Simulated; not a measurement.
# Th, space group Fm-3m: a projected density of states

With the program through its Python package.

Input file `POSCAR_th`:
```text
Th
1.0
   0.00000000    2.54215000    2.54215000
   2.54215000    0.00000000    2.54215000
   2.54215000    2.54215000    0.00000000
Th
1
Direct
   0.00000000    0.00000000    0.00000000
```

Typed at the interpreter:
```pycon
>>> import warnings
>>> import dft as az
>>> from ase.io import read
>>> import matplotlib.pyplot as plt
>>> import numpy as np
>>> atoms = read("POSCAR_th", format="vasp")
>>> cell = az.Crystal.from_ase(atoms)
>>> base = (
...     cell.calculation()
...     .functional("PBE")
...     .basis(320)  # plane waves up to this kinetic energy
...     .kpoints(8, 8, 8, center="gamma")
...     .occupations(az.OccupationsMethod.FERMI_DIRAC)  # the run then minimises F = E - TS
...     .initial_density(normalization="cell")
...     .scf(tolerance=1e-09)
...     .scf(extra_bands=8)
...     .density_of_states(projected=True, energy_step=0.05)
... )
>>> with warnings.catch_warnings(record=True) as caught:
...     warnings.simplefilter("always")
...     res = base.run(threads=1)
...
>>> print("warnings raised:", sorted(w.category.__name__ for w in caught) or "none")
warnings raised: ['DeckWarning', 'PlacementWarning']
>>> rep = res.report
>>> rep["kweights"]
[0.001953125, 0.015625, 0.015625, 0.015625, 0.0078125, 0.01171875, 0.046875, 0.046875, 0.046875, 0.046875, 0.046875, 0.0234375, 0.01171875, 0.046875, 0.046875, 0.046875, 0.0234375, 0.01171875, 0.046875, 0.0234375, 0.005859375, 0.046875, 0.09375, 0.046875, 0.046875, 0.09375, 0.046875, 0.0234375, 0.01171875]
>>> res.lattice.cell_ang
array([[0.     , 2.54215, 2.54215],
       [2.54215, 0.     , 2.54215],
       [2.54215, 2.54215, 0.     ]])
>>> rep["kpoints_frac"][:4]
[[0.0, 0.0, 0.0], [0.0, 0.0, 0.125], [0.0, 0.0, 0.25], [0.0, 0.0, 0.375]]
>>> dos = res.density_of_states()
>>> energy = np.asarray(dos.energies_ev) - dos.fermi_ev
>>> curves = {}
>>> for site in res.projected_density_of_states().sites:
...     for shell in site.shells:
...         weight = sum(np.sum(curve.g_bin_mean_per_ev, axis=0) for curve in shell.curves)
...         name = f"{site.species} {shell.label}"
...         curves[name] = curves.get(name, 0) + weight
...
>>> window = (energy > -10) & (energy < 4)
>>> fig, ax = plt.subplots(figsize=(5.5, 3.5))
>>> for name, g in curves.items():
...     if g[window].max() > 0.05:
...         ax.plot(energy[window], g[window], label=name, lw=1)
...         print(f"{name:8s} peak {g[window].max():7.3f} states/eV at {energy[window][g[window].argmax()]:6.2f} eV")
...
[<matplotlib.lines.Line2D object at 0x...>]
Th 7S    peak   0.331 states/eV at  -2.11 eV
[<matplotlib.lines.Line2D object at 0x...>]
Th 6P    peak   0.145 states/eV at   2.04 eV
[<matplotlib.lines.Line2D object at 0x...>]
Th 6D    peak   2.430 states/eV at   1.49 eV
[<matplotlib.lines.Line2D object at 0x...>]
Th 5F    peak  15.931 states/eV at   3.04 eV
>>> ax.set(xlabel="E - E_F (eV)", ylabel="states/eV")
[Text(0.5, 0, 'E - E_F (eV)'), Text(0, 0.5, 'states/eV')]
>>> ax.legend(fontsize=7)
<matplotlib.legend.Legend object at 0x...>
>>> fig.tight_layout()
>>> fig.savefig("pdos.png", dpi=100)
```

These settings explore the input space; cutoff and mesh may be short of convergence. The cutoff lies under the one recommended for these potentials. The mesh is modest for a metal, so energies can be off by several to tens of meV an atom and pressures by half a GPa or more; differences at equal mesh fare better. Peaks are the largest values inside the energy window taken; deeper bands lie outside it. Spin-orbit coupling, which matters for elements this heavy, is left out. Curves are summed over the cell's atoms. Only shells that the potentials hold have channels, so projections don't add up to the total, least of all where a shell is missing (p of most metals); heights and places of peaks move with the mesh. The computed bands are complete only to about 3.2 eV above the Fermi level; beyond that the density of states is undercounted. The whole script took 1.9 s on 1 thread of Intel(R) Xeon(R) Platinum 8488C (Sapphire Rapids), on a shared host, peak memory 0.42 GiB.
